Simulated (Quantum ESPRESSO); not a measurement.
Crystal: V.

```
V
1.0
     2.60429    0.00000    0.00000
    -1.30215    2.25538    0.00000
     0.00000    0.00000    4.72334
V
2
Direct
  0.33333 0.66667 0.25000
  0.66667 0.33333 0.75000
```

This isn't the form of V at room conditions, which is bcc.

Base run:

| Quantity | Value |
| --- | --- |
| Program | Quantum ESPRESSO 7.5 |
| Functional | PBEsol |
| Potentials or basis | GBRV 1.5 PBEsol |
| Cutoff | 612 eV |
| Density cutoff | 4898 eV |
| k mesh | 12 × 12 × 6 |
| Occupations | fermi-dirac, width 0.05 eV |
| Spin | collinear spin, antiferromagnetic start |
| Starting moments | [2.0, -2.0] μB |
| Hubbard terms | V d U = 4 eV |

Its results: band gap on the k mesh none (metal or under the smearing width); pressure 40.1 GPa; net moment 0.00 μB per cell; site moments V +2.82, -2.82 μB.

The run is repeated on the same cell with these changes: hubbard terms from V d U = 4 eV to V d U = 5 eV. What comes out?

Band gap on the k mesh none (metal or under the smearing width); pressure 44.6 GPa; net moment 0.00 μB per cell; site moments V +2.96, -2.96 μB.

Caveats: the pressure on the cell as given is tens of GPa; the U is typed as a test and isn't derived for this compound.

Not every run made on this cell is shown here.

Of two timed runs behind this (PBEsol+U single point; inputs of 2 atoms), the shorter took 23 s of wall time and the longer 25 s, on 2 MPI ranks of Intel Xeon 6975P-C (Granite Rapids). Launch command: `OMP_NUM_THREADS=1 mpirun -n 2 pw.x -nk 2 -in pw.in > pw.out`. The hosts were shared, so the times are rough.
